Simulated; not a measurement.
NbPd2:

```
Pd Nb
1.0
    -1.41761    1.97229    4.22047
     1.41761   -1.97229    4.22047
     1.41761    1.97229   -4.22047
Pd Nb
2 1
Direct
  0.33342 0.33342 0.00000
  0.66658 0.66658 0.00000
  0.00000 0.00000 0.00000
```

The cell comes from a database or a generator and needn't be the stable form of this composition.

Base run:

- Program: an electronic-structure code
- Functional: PBEsol
- Potentials or basis: all-electron LAPW, scalar-relativistic
- Cutoff: 237 eV (chosen from the basis error)
- Basis error allowed: 0.002 eV/atom
- k mesh: 11 × 11 × 11
- Occupations: fermi-dirac, width 0.05 eV
- Spin: no spin polarisation

Its results: pressure -6.3 GPa; largest force 0.068 eV/Å.

The run is repeated on the same cell with these changes: functional from PBEsol to r2SCAN. What comes out?

Pressure -2.0 GPa; largest force 0.028 eV/Å.

Wall time of the runs with 3 atoms in the input: PBEsol band structure, 55 s; r2SCAN band structure, 55 s. They ran on 2 threads of Arm Neoverse V2. The times give a sense of scale, and aren't a controlled comparison. The hosts were shared, and the program was a development build.
